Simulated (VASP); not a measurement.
# MgTe (Fm-3m) in VASP: a series of runs

The runs below take MgTe through single point, with HSE06.

Program: VASP 6.6.1. These are calculated values, not measurements. Logs are shortened: lines on timing, memory, paths and dates and some standing lists are left out, and cuts for length are marked.

## Step 1: The crystal as given

It takes space group Fm-3m (No. 225, cubic). The conventional cell has a = 5.945 Å, b = 5.945 Å, c = 5.945 Å, α = 90.00°, β = 90.00°, γ = 90.00°. Te (site symmetry m-3m) is surrounded by 6 Mg at 2.97 Å. Mg (site symmetry m-3m) has 6 Te at 2.97 Å as nearest neighbours.

The cell comes from a database or a generator and needn't be the stable form of this composition.

## Step 2: Single point, HSE06, non-collinear spin, zero start, spin-orbit coupling

Input file POSCAR:

```
MgTe
1.0
    0.0000000000      2.9723952200      2.9723952200
    2.9723952200      0.0000000000      2.9723952200
    2.9723952200      2.9723952200      0.0000000000
Te Mg
1 1
Direct
    0.5000000000      0.5000000000      0.5000000000
    0.0000000000      0.0000000000      0.0000000000
```

Input file INCAR.step1:

```
SYSTEM = MgTe
  ALGO = Normal
  EDIFF = 1E-5
  ENCUT = 520
  GGA = PE
  GGA_COMPAT = .FALSE.
  ISIF = 2
  ISMEAR = 0
  LASPH = .TRUE.
  LCHARG = .FALSE.
  LORBIT = 11
  LREAL = .FALSE.
  LSORBIT = .TRUE.
  LWAVE = .TRUE.
  MAGMOM = 0 0 0 0 0 0
  NBANDS = 20
  NELM = 80
  PREC = Accurate
  SIGMA = 0.02
```

Input file INCAR.step2:

```
SYSTEM = MgTe
  ALGO = Normal
  EDIFF = 1E-6
  ENCUT = 520
  GGA = PE
  GGA_COMPAT = .FALSE.
  HFSCREEN = 0.2
  ISIF = 2
  ISMEAR = 0
  ISTART = 1
  LASPH = .TRUE.
  LCHARG = .FALSE.
  LHFCALC = .TRUE.
  LORBIT = 11
  LREAL = .FALSE.
  LSORBIT = .TRUE.
  LWAVE = .FALSE.
  MAGMOM = 0 0 0 0 0 0
  NBANDS = 20
  NELM = 80
  PREC = Accurate
  PRECFOCK = Fast
  SIGMA = 0.02
```

Input file KPOINTS:

```
k-points
0
G
  4 4 4
  0 0 0
```

Potentials or basis: VASP PAW PBE potentials, release 64 (Te, Mg).

On the command line:

```sh
> cat potpaw_PBE.64/Te/POTCAR potpaw_PBE.64/Mg/POTCAR > POTCAR
> cp INCAR.step1 INCAR
> mpirun -np 1 vasp_ncl > vasp.out
> cp INCAR.step2 INCAR
> mpirun -np 1 vasp_ncl > vasp.out
```

OUTCAR:

```text
SYSTEM = MgTe
   EDIFF = 1E-6
   ENCUT = 520
   GGA = PE
   HFSCREEN = 0.2
   ISIF = 2
   ISMEAR = 0
   ISTART = 1
   LASPH = .TRUE.
   LHFCALC = .TRUE.
   LORBIT = 11
   LREAL = .FALSE.
   LSORBIT = .TRUE.
   NELM = 80
   PREC = Accurate
   PRECFOCK = Fast

 ion  position               nearest neighbor table
   1  0.500  0.500  0.500-   2 2.97   2 2.97   2 2.97   2 2.97   2 2.97   2 2.97
   2  0.000  0.000  0.000-   1 2.97   1 2.97   1 2.97   1 2.97   1 2.97   1 2.97

  LATTYP: Found a face centered cubic cell.
 ALAT       =     5.9447904400

  Lattice vectors:

 A1 = (   0.0000000000,   2.9723952200,   2.9723952200)
 A2 = (   2.9723952200,   0.0000000000,   2.9723952200)
 A3 = (   2.9723952200,   2.9723952200,   0.0000000000)

Analysis of symmetry for initial positions (statically):
=====================================================================
 Subroutine PRICEL returns:
 Original cell was already a primitive cell.

 Routine SETGRP: Setting up the symmetry group for a
 face centered cubic supercell.

 Subroutine GETGRP returns: Found 48 space group operations
 (whereof 48 operations were pure point group operations)
 out of a pool of 48 trial point group operations.

The static configuration has the point symmetry O_h .

Analysis of symmetry for dynamics (positions and initial velocities):
=====================================================================
 Subroutine PRICEL returns:
 Original cell was already a primitive cell.

 Routine SETGRP: Setting up the symmetry group for a
 face centered cubic supercell.

 Subroutine GETGRP returns: Found 48 space group operations
 (whereof 48 operations were pure point group operations)
 out of a pool of 48 trial point group operations.

The dynamic configuration has the point symmetry O_h .

Analysis of structural, dynamic, and magnetic symmetry:
=====================================================================
 Subroutine PRICEL returns:
 Original cell was already a primitive cell.

 Routine SETGRP: Setting up the symmetry group for a
 face centered cubic supercell.

 Subroutine GETGRP returns: Found 48 space group operations
 (whereof 48 operations were pure point group operations)
 out of a pool of 48 trial point group operations.

The overall configuration has the point symmetry O_h .

 Subroutine INISYM returns: Found 48 space group operations
 (whereof 48 operations are pure point group operations),
 and found     1 'primitive' translations

----------------------------------------------------------------------------------------

                                     Primitive cell

  volume of cell :      52.5230

  direct lattice vectors                    reciprocal lattice vectors
     0.000000000  2.972395220  2.972395220    -0.168214508  0.168214508  0.168214508
     2.972395220  0.000000000  2.972395220     0.168214508 -0.168214508  0.168214508
     2.972395220  2.972395220  0.000000000     0.168214508  0.168214508 -0.168214508

  length of vectors
     4.203601633  4.203601633  4.203601633     0.291356075  0.291356075  0.291356075

  position of ions in fractional coordinates (direct lattice)
     0.500000000  0.500000000  0.500000000
     0.000000000  0.000000000  0.000000000

  ion indices of the primitive-cell ions
   primitive index   ion index
                 1           1
                 2           2

----------------------------------------------------------------------------------------

 KPOINTS: k-points

Automatic generation of k-mesh.
 Grid dimensions read from file:
 generate k-points for:    4    4    4

[... 68 lines left out ...]
  Fermi-wavevector in a.u.,A,eV,Ry     =   0.874289  1.652166 10.400035  0.764381
  Thomas-Fermi vector in A             =   1.993799
   LORBIT       =     11    0 simple, 1 ext, 2 COOP (PROOUT), +10 PAW based schemes
   GGA     = PE    functional components
   LHFCALC =     T    Hartree Fock is set to
   PRECFOCK=fast      Normal, Fast or Accurate (Low or Medium for compatibility)
   ENCUT4O =  -1.0   cutoff for four orbital integrals eV
   NKREDX  =     1    reduce k-point grid by
   NKREDY  =     1    reduce k-point grid by
   NKREDZ  =     1    reduce k-point grid by
   AEXX    =    0.2500 exact exchange contribution
   HFSCREEN=    0.2000 screening length (either q_TF or 0.3 A-1)
   HFSCREENC=   0.2000 screening length for correlation (either q_TF or 0.3 A-1)
   ENCUTFOCK=  -1.0 apply spherical cutoff to Coloumb kernel
   IVDW    =     0    specifies the selected vdW correction
   LEPSILON=     F    determine dielectric tensor
   LRPA    =     F    only Hartree local field effects (RPA)
 Gauss-broadening in eV      SIGMA  =   0.02
  energy-cutoff  :      520.00
  volume of cell :       52.52
 maximum number of plane-waves:      2856
  NGX = 18; NGY = 18; NGZ = 18

 number of electron       7.9999999 magnetization      -0.0000000     -0.0000000     -0.0000000

 number of electron       7.9999999 magnetization       0.0000000      0.0000000      0.0000000

 Free energy of the ion-electron system (eV)
  ---------------------------------------------------
  ext. energy  EPLUGINS =         0.00000000
  ---------------------------------------------------
  free energy    TOTEN  =        -7.43607602 eV

  energy without entropy =       -7.43607602  energy(sigma->0) =       -7.43607602

 E-fermi :   4.5067     XC(G=0):  -7.5650

 val. band max:        4.3837012217   @ k =   0.0000   0.0000   0.0000
 cond. band min:       5.1521780513   @ k =   0.5000   0.5000   0.0000
 fundamental gap:      0.7684768295
 Fermi energy:         4.5066795768

 k-point     1 :       0.0000    0.0000    0.0000
  band No.  band energies     occupation
      1      -8.3809      1.00000
      2      -8.3809      1.00000
      3       3.4878      1.00000
      4       3.4878      1.00000
      5       4.3837      1.00000
      6       4.3837      1.00000
[... 173 lines left out ...]
     19      16.4607      0.00000
     20      16.4607      0.00000

------------------------ aborting loop because EDIFF is reached ----------------------------------------

  FORCE on cell =-STRESS in cart. coord.  units (eV):
  Direction    XX          YY          ZZ          XY          YZ          ZX
  --------------------------------------------------------------------------------------
  -------------------------------------------------------------------------------------
  Total       -0.0581882     -0.0581882     -0.0581882     -0.0000000     -0.0000000      0.0000000
  in kB       -1.7749903     -1.7749903     -1.7749903     -0.0000000     -0.0000000      0.0000000
  external PRESSURE =      -1.7749903 kB  Pullay stress =       0.0000000 kB

 VOLUME and BASIS-vectors are now :
 -----------------------------------------------------------------------------
  energy-cutoff  :      520.00
  volume of cell :       52.52
      direct lattice vectors                 reciprocal lattice vectors
     0.000000000  2.972395220  2.972395220    -0.168214508  0.168214508  0.168214508
     2.972395220  0.000000000  2.972395220     0.168214508 -0.168214508  0.168214508
     2.972395220  2.972395220  0.000000000     0.168214508  0.168214508 -0.168214508

 POSITION                                       TOTAL-FORCE (eV/Angst)
 -----------------------------------------------------------------------------------
      2.97240      2.97240      2.97240         0.000000      0.000000     -0.000000
      0.00000      0.00000      0.00000        -0.000000     -0.000000      0.000000
 -----------------------------------------------------------------------------------
    total drift:                               -0.000001      0.000001     -0.000002

  FREE ENERGIE OF THE ION-ELECTRON SYSTEM (eV)
  ---------------------------------------------------
  free  energy   TOTEN  =        -7.4360760222 eV

  energy  without entropy=       -7.4360760222  energy(sigma->0) =       -7.43607602

 Spin-Orbit-Coupling matrix elements

 Ion:    1  E_soc:     -0.1705898
 l=   1
     0.0000000    -0.0283964    -0.0283964
    -0.0283964     0.0000000    -0.0283964
    -0.0283964    -0.0283964     0.0000000
 l=   2
     0.0000000    -0.0000052     0.0000000    -0.0000052    -0.0000300
    -0.0000052     0.0000000    -0.0000225    -0.0000052    -0.0000075
     0.0000000    -0.0000225     0.0000000    -0.0000225     0.0000000
    -0.0000052    -0.0000052    -0.0000225     0.0000000    -0.0000075
    -0.0000300    -0.0000075     0.0000000    -0.0000075     0.0000000
 l=   3
     0.0000000     0.0000000     0.0000000     0.0000000     0.0000000     0.0000000     0.0000000
     0.0000000     0.0000000     0.0000000     0.0000000     0.0000000     0.0000000     0.0000000
     0.0000000     0.0000000     0.0000000     0.0000000     0.0000000     0.0000000     0.0000000
     0.0000000     0.0000000     0.0000000     0.0000000     0.0000000     0.0000000     0.0000000
     0.0000000     0.0000000     0.0000000     0.0000000     0.0000000     0.0000000     0.0000000
     0.0000000     0.0000000     0.0000000     0.0000000     0.0000000     0.0000000     0.0000000
     0.0000000     0.0000000     0.0000000     0.0000000     0.0000000     0.0000000     0.0000000

 Ion:    2  E_soc:     -0.0000688
 l=   1
     0.0000000    -0.0000113    -0.0000113
    -0.0000113     0.0000000    -0.0000113
    -0.0000113    -0.0000113     0.0000000
 l=   2
     0.0000000     0.0000000     0.0000000     0.0000000    -0.0000002
     0.0000000     0.0000000    -0.0000001     0.0000000    -0.0000000
     0.0000000    -0.0000001     0.0000000    -0.0000001     0.0000000
     0.0000000     0.0000000    -0.0000001     0.0000000    -0.0000000
    -0.0000002    -0.0000000     0.0000000    -0.0000000     0.0000000
 l=   3
     0.0000000     0.0000000     0.0000000     0.0000000     0.0000000     0.0000000     0.0000000
     0.0000000     0.0000000     0.0000000     0.0000000     0.0000000     0.0000000     0.0000000
     0.0000000     0.0000000     0.0000000     0.0000000     0.0000000     0.0000000     0.0000000
     0.0000000     0.0000000     0.0000000     0.0000000     0.0000000     0.0000000     0.0000000
     0.0000000     0.0000000     0.0000000     0.0000000     0.0000000     0.0000000     0.0000000
     0.0000000     0.0000000     0.0000000     0.0000000     0.0000000     0.0000000     0.0000000
     0.0000000     0.0000000     0.0000000     0.0000000     0.0000000     0.0000000     0.0000000

 total charge

# of ion       s       p       d       tot
------------------------------------------
    1        1.302   2.319   0.010   3.631
    2        0.135   0.108   0.025   0.269
--------------------------------------------------
tot          1.437   2.427   0.035   3.900

 magnetization (x)

# of ion       s       p       d       tot
------------------------------------------
    1        0.000   0.000   0.000   0.000
    2        0.000   0.000   0.000   0.000
--------------------------------------------------
tot          0.000   0.000   0.000   0.000

 magnetization (y)

# of ion       s       p       d       tot
------------------------------------------
    1        0.000   0.000   0.000   0.000
    2        0.000   0.000   0.000   0.000
--------------------------------------------------
tot          0.000   0.000   0.000   0.000

 magnetization (z)

# of ion       s       p       d       tot
------------------------------------------
    1       -0.000   0.000   0.000  -0.000
    2       -0.000  -0.000   0.000  -0.000
--------------------------------------------------
tot         -0.000  -0.000   0.000  -0.000
```

Run time: 5.8 min. Hardware: 1 thread of Intel Xeon Platinum 8259CL at 2.50GHz (Skylake/Cascade Lake), shared host; peak memory 0.39 GiB.

What came out:

```yaml
Free_energy: -7.4361 eV
Pressure: -0.2 GPa
Net_moment: 0.00 μB per cell
Valence_electrons_inside_the_program's_atomic_spheres: Te 3.63; Mg 0.27
```

Moments on the atoms (μB; x, y, z):
```
Te  0.00 0.00 0.00
Mg  0.00 0.00 0.00
```

Caveat: the k mesh is coarse (spacing up to 0.46 Å⁻¹), so the values aren't converged, least of all with exact exchange; the PAW data sets were made with another functional, which shifts forces and pressure a little.

## Step 3: Single point, HSE06

POSCAR is that of step 2.

Input file INCAR.step1:

```
SYSTEM = MgTe
  ALGO = Normal
  EDIFF = 1E-5
  ENCUT = 520
  GGA = PE
  ISIF = 2
  ISMEAR = 0
  LASPH = .TRUE.
  LCHARG = .FALSE.
  LREAL = .FALSE.
  LWAVE = .TRUE.
  NBANDS = 11
  NELM = 80
  PREC = Accurate
  SIGMA = 0.02
```

Input file INCAR.step2:

```
SYSTEM = MgTe
  ALGO = Normal
  EDIFF = 1E-6
  ENCUT = 520
  GGA = PE
  HFSCREEN = 0.2
  ISIF = 2
  ISMEAR = 0
  ISTART = 1
  LASPH = .TRUE.
  LCHARG = .FALSE.
  LHFCALC = .TRUE.
  LREAL = .FALSE.
  LWAVE = .FALSE.
  NBANDS = 11
  NELM = 80
  PREC = Accurate
  PRECFOCK = Fast
  SIGMA = 0.02
```

KPOINTS is that of step 2.

Potentials or basis: VASP PAW PBE potentials, release 64 (Te, Mg).

On the command line:

```sh
> cat potpaw_PBE.64/Te/POTCAR potpaw_PBE.64/Mg/POTCAR > POTCAR
> cp INCAR.step1 INCAR
> mpirun -np 1 vasp_std > vasp.out
> cp INCAR.step2 INCAR
> mpirun -np 1 vasp_std > vasp.out
```

It took 1.9 min on 1 thread of Intel Xeon Platinum 8259CL at 2.50GHz (Skylake/Cascade Lake), shared host; peak memory 0.27 GiB.

It converged, with:

| Item | Value |
| --- | --- |
| Free energy | -7.3518 eV |
| Pressure | -0.2 GPa |
| Band gap on the k mesh | 1.06 eV, indirect (least direct gap 2.93 eV) |

Levels at points of the mesh, in eV from the valence-band top:
```tsv
k point	band 2	band 3	band 4	band 5	band 6	band 7
(0.00, 0.00, 0.00)	0.00	0.00	0.00	2.93	6.85	6.85
(0.50, 0.00, 0.00)	-5.31	-0.56	-0.56	3.90	5.26	5.26
(0.50, 0.50, 0.00)	-4.49	-1.99	-1.99	1.06	3.79	11.31
```

Caveat: the k mesh is coarse (spacing up to 0.46 Å⁻¹), so the values aren't converged, least of all with exact exchange; the PAW data sets were made with another functional, which shifts forces and pressure a little; spin-orbit coupling is left out, which moves the levels of the heavy elements.
